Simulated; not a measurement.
Li2Si2O5: do the settings matter for the field gradients?

Cell: a measured structure from the Crystallography Open Database (COD).

Space group Ccc2 (No. 37); a = 5.8070, b = 14.5820, c = 4.7730 Å.

| site | Wyckoff | site symmetry | x | y | z |
| --- | --- | --- | --- | --- | --- |
| Li | 8d | 1 | 0.1516 | 0.9418 | 0.4900 |
| Si | 8d | 1 | 0.6552 | 0.8516 | 0.4924 |
| O9 | 8d | 1 | 0.8297 | 0.9278 | 0.4022 |
| O13 | 8d | 1 | 0.4076 | 0.8623 | 0.3284 |
| O17 | 4c | ..2 | 0.7500 | 0.7500 | 0.4361 |

One atom of each set is listed; the run and its k-mesh use a cell of 18 atoms with edges of 7.85, 7.85, 4.77 Å.

Reference run. All values are calculated (DFT, PBE, plane waves and PAW, scalar-relativistic, 420 eV cutoff, Γ-centred 4×4×5 k-points, Fermi–Dirac smearing 0.02 eV), not measured.

Q: The input is changed as follows: `scf.eigensolver.kind`: not typed → davidson; `basis.ecutwfc`: not typed → 250 eV; `scf.n_extra_bands`: not typed → 2. What happens to V_zz (10²¹ V/m²) and η?

A: 

```
site  V_zz reference  η reference  V_zz changed  η changed
  Li           0.096         0.30         0.098       0.31
  Si           -3.81         0.32         -3.90       0.31
  O9            4.07         0.27          3.69       0.28
 O13            7.72         0.64          6.83       0.65
 O17            9.27         0.13          8.28       0.13
```

The largest change of V_zz is on O17, from 9.27 to 8.28. In per cent, |V_zz| changes by +2 on Si, -12 to -9 on O (all sites that start above 0.5). SCF iterations: 7 and 9. New warnings: cutoff below recommended. In the changed run the cutoff of 250 eV lies below the one recommended for these PAW files, so its values aren't converged ones.

On the reference run: The calculated pressure of 7 GPa (PBE) comes partly from the unrelaxed atoms: it is 3.3 GPa once they are relaxed in the same cell. The largest force is 1.2 eV/Å, so the atoms aren't at the calculated equilibrium and relaxing them would move these values. With these PAW files V_zz is typically within 2 to 3 % of all-electron values, but misses above 10 % occur on Li.

Timing: 3 timed runs behind this (inputs of 18 atoms) needed 14 to 85 s of wall time each, on one thread of Intel Xeon Platinum 8375C (Ice Lake). Launch command: `dft run input.yaml --threads 1 --pin off --max-ram 2560MiB --backend cpu --events-out ev --progress --plain --runs-dir out`. The hosts were shared, so the times are rough. The program was a development build.
